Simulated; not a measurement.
## Clamped-ion strain scan in Cu

The calculation used DFT PBE, scalar-relativistic, plane waves, PAW. The runs took a 420 eV cutoff, a Γ-centred 28×28×28 mesh and Gaussian smearing (0.15 eV). No spin polarisation. Energies are free energies at this smearing, counted from the undisturbed cell; pressure is positive in compression.

Zero of the scan (relaxed at this level):

```xyz
1
Lattice="0.0000 1.8149 1.8149 1.8149 0.0000 1.8149 1.8149 1.8149 0.0000" Properties=species:S:1:pos:R:3 pbc="T T T"
Cu    0.0000    0.0000    0.0000
```

The cell is strained by ε times the Voigt pattern (0, 1, 0, 0, 0, 0) (xx, yy, zz, yz, xz, xy; engineering shear) with fractional coordinates fixed. The cell is metallic on the mesh throughout.

```csv
ε,ΔE (meV/atom),"stress summed along the pattern (GPa, tension positive)",pressure (GPa)
-0.0200,2.7,-3.76,3.0
-0.0150,1.5,-2.79,2.2
-0.0100,?,-1.83,?
0.0000,0.0,0.03,0.0
0.0050,?,0.92,?
0.0100,0.7,1.79,-1.4
0.0150,1.5,2.64,-2.0
0.0200,2.6,3.47,-2.7
```

Q: Give the withheld values.

A: ΔE (meV/atom) at ε = -0.0100: 0.7; pressure (GPa) at ε = -0.0100: 1.4; ΔE (meV/atom) at ε = 0.0050: 0.2; pressure (GPa) at ε = 0.0050: -0.7.

Cost: 8 runs of about 5.4 core-minutes in all, on Intel Xeon Processor @ 2.50GHz (Skylake/Cascade Lake) (shared hosts).